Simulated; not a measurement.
Structures of Al$_{2}$O$_{3}$: which is lowest?

Plane-wave DFT with scalar-relativistic PAW potentials, cutoff 500 eV, Γ-centred meshes chosen by cell and gap, Gaussian smearing with energies taken to zero width. Every cell was relaxed (cell and atoms) in a run of its own, within the symmetry of its start. Functional: r2SCAN.

Relaxed structures (starts from databases or built by putting these elements on another compound's sites):
A. R-3, 10 atoms in the computed cell, a = 4.802 Å, c = 13.405 Å; sites (symmetry × multiplicity) Al -3. × 3 + -3. × 3 + 3. × 6, O 1 × 18; start: database
B. Cmc2_1, 10 atoms in the computed cell, a = 9.669 Å, b = 5.511 Å, c = 4.930 Å; sites (symmetry × multiplicity) Al 1 × 8, O 1 × 8 + m.. × 4; start: database
C. R3m, 5 atoms in the computed cell, a = 3.003 Å, c = 17.340 Å; sites (symmetry × multiplicity) Al 3m × 3 + 3m × 3, O 3m × 3 + 3m × 3 + 3m × 3; start: database
D. Pnnm, 10 atoms in the computed cell, a = 4.629 Å, b = 9.609 Å, c = 2.995 Å; sites (symmetry × multiplicity) Al ..m × 4, O ..2/m × 2 + ..m × 4; start: database
E. C2/c, 10 atoms in the computed cell, a = 8.741 Å, b = 5.705 Å, c = 5.091 Å, β = 114.4°; sites (symmetry × multiplicity) Al 1 × 8, O 1 × 8 + 2 × 4; start: database
F. R-3c, 10 atoms in the computed cell, a = 4.759 Å, c = 12.995 Å; sites (symmetry × multiplicity) Al 3. × 12, O .2 × 18; start: database
G. P-3m1, 5 atoms in the computed cell, a = 2.864 Å, c = 6.839 Å; sites (symmetry × multiplicity) Al 3m. × 2, O -3m. × 1 + 3m. × 2; start: built

Rank them by energy. Could pressure change the order?

| structure | group | E − E(lowest) (meV/atom) | V (Å³/atom) | gap on mesh (eV) |
| --- | --- | --- | --- | --- |
| F | R-3c | 0.0 | 8.50 | 7.14 |
| A | R-3 | 79 | 8.92 | 6.90 |
| B | Cmc2_1 | 97 | 13.13 | 4.97 |
| C | R3m | 106 | 9.03 | 5.07 |
| D | Pnnm | 133 | 13.32 | 4.12 |
| E | C2/c | 140 | 11.56 | 5.44 |
| G | P-3m1 | 224 | 9.72 | 5.66 |

F is lowest, 79 meV/atom under A. The lowest is also the densest of these, so pressure wouldn't bring one of the others in at first order. Other structures may lie lower than all of these, and vibrations aren't counted.

Timing: 7 timed runs behind this (r2SCAN cell relaxation; inputs of 5 to 10 atoms) took 11 s to 4.1 min of wall time each (median 42 s), on 1 to 2 threads of various AMD EPYC and Intel Xeon processors. Launch command of the longest: `dft run input.yaml --threads 1 --pin off --max-ram 2560MiB --backend cpu --events-out ev --progress --plain --runs-dir out`. The hosts were shared with other jobs. The program was a development build.
